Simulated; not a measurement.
**Relaxing Hg4Pt**

All numbers below come from DFT PBE, scalar-relativistic, plane waves, PAW. (420 eV cutoff, 6×6×6 k-mesh, Gaussian smearing of 0.10 eV, no spin polarisation)

What was changed: biaxial strain in the a-b plane, c and atoms relaxed: -2.0 %.

Spin–orbit coupling is left out, which can shift energies with elements as heavy as these.

Input:

```yaml
crystal:
  lattice:
    - [6.2403847139, 0.0, 0.0]
    - [0.0, 6.2403847139, 0.0]
    - [0.0, 0.0, 6.444152378]
  atoms:
    - { symbol: Hg, position: [0.25, 0.25, 0.25] }
    - { symbol: Hg, position: [0.75, 0.25, 0.25] }
    - { symbol: Hg, position: [0.25, 0.25, 0.75] }
    - { symbol: Hg, position: [0.25, 0.75, 0.25] }
    - { symbol: Hg, position: [0.75, 0.75, 0.75] }
    - { symbol: Hg, position: [0.25, 0.75, 0.75] }
    - { symbol: Hg, position: [0.75, 0.75, 0.25] }
    - { symbol: Hg, position: [0.75, 0.25, 0.75] }
    - { symbol: Pt, position: [0.0, 0.0, 0.0] }
    - { symbol: Pt, position: [0.5, 0.5, 0.5] }
basis:
  ecutwfc: 420
kpoints:
  mp_grid: { grid: [6, 6, 6] }
hamiltonian:
  xc: pbe
scf:
  occupations: { method: gaussian, width: 0.1 }
output:
  forces: true
  stress: true
  eigenvalues: true
relax:
  adjacent_minimum: "off"
  f_tol: 0.008
  max_steps: 40
  cell: { stress_tol: 0.05, fix: [a, b, gamma] }
```

F is the free energy. Steps run on the plane waves of an earlier cell, but the last one, and at times one on the way, on a freshly chosen basis, so a repeated geometry can differ a little in energy. The held parts of the cell keep their stress, so P needn't end at zero.

Steps:

```
step F − F(1) (eV) largest force component (eV/Å) V (Å³/atom) P (GPa)
   1         0.0000                           0.000       25.095     1.85
   2        -0.0078                           0.000       25.495     0.76
   3        -0.0091                           0.000       25.402     1.00
   4        -0.0101                           0.000       25.402     1.00
```

Relaxed structure:

```cif
data_structure
_symmetry_space_group_name_H-M 'P 1'
_symmetry_Int_Tables_number 1
_cell_length_a 6.2404
_cell_length_b 6.2404
_cell_length_c 6.5230
_cell_angle_alpha 90.000
_cell_angle_beta 90.000
_cell_angle_gamma 90.000
_cell_volume 254.02
loop_
_atom_site_label
_atom_site_type_symbol
_atom_site_fract_x
_atom_site_fract_y
_atom_site_fract_z
_atom_site_occupancy
Hg1 Hg 0.25000 0.25000 0.25000 1
Hg2 Hg 0.75000 0.25000 0.25000 1
Hg3 Hg 0.25000 0.25000 0.75000 1
Hg4 Hg 0.25000 0.75000 0.25000 1
Hg5 Hg 0.75000 0.75000 0.75000 1
Hg6 Hg 0.25000 0.75000 0.75000 1
Hg7 Hg 0.75000 0.75000 0.25000 1
Hg8 Hg 0.75000 0.25000 0.75000 1
Pt1 Pt 0.00000 0.00000 0.00000 1
Pt2 Pt 0.50000 0.50000 0.50000 1
```

The structure is tetragonal, space group I4/mmm (No. 139). Conventional cell: a = 6.240 Å, b = 6.240 Å, c = 6.523 Å, α = 90.00°, β = 90.00°, γ = 90.00°. Hg (site symmetry 2/m) has 2 Pt at 2.74 Å and 4 Hg at 3.12 Å as nearest neighbours. Pt (site symmetry 4/mmm) is surrounded by 8 Hg at 2.74 Å.

The run converged. The run took roughly 2.2 core-minutes.